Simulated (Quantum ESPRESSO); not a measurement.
# AlRh under changes of volume

One of the cells (13.196 Å³/atom); the others are scaled copies at fixed shape and fractional positions:

```
Rh Al
1.0
     2.97732    0.00000    0.00000
     0.00000    2.97732    0.00000
     0.00000    0.00000    2.97732
Rh Al
1 1
Direct
  0.50000 0.50000 0.50000
  0.00000 0.00000 0.00000
```

The cell comes from a database or a generator and needn't be the stable form of this composition.

- Program: Quantum ESPRESSO 7.5
- Functional: PBEsol
- Potentials or basis: GBRV 1.5 PBEsol
- Cutoff: 612 eV
- Density cutoff: 4898 eV
- k mesh: 9 × 9 × 9
- Occupations: fermi-dirac, width 0.05 eV
- Spin: no spin polarisation

```csv
volume (Å³/atom),energy over the lowest point (meV/atom),pressure (GPa)
12.404,29.24,13.7
12.668,?,?
12.932,1.77,3.3
13.196,0.00,-1.1
13.460,5.10,-5.0
13.724,16.35,-8.6
13.988,33.10,-11.7
```

Problem. What does the run at 12.668 Å³/atom give?

Solution. Energy over the lowest point 11.21 meV/atom; pressure 8.2 GPa.

Worked out: A Birch-Murnaghan fit of order 3 (a polynomial in V^(-2/3)) to the other rows has its minimum at 13.13 Å³/atom with B0 = V·E''(V) = 213 GPa and B' = 4.5. It gives 11.21 meV/atom at 12.668 Å³/atom, against the run's 11.21, and -dE/dV = 8.2 GPa, against 8.2.

Energies are extrapolated to zero smearing.

Time and hardware: 7 timed runs behind this (PBEsol single point; inputs of 2 atoms) took 5.5 to 5.7 s of wall time each (median 5.6 s), on 2 MPI ranks of Arm Neoverse V1. Launch command: `OMP_NUM_THREADS=1 mpirun -n 2 pw.x -nk 2 -in pw.in > pw.out`. The hosts were shared with other jobs, which can slow a run.
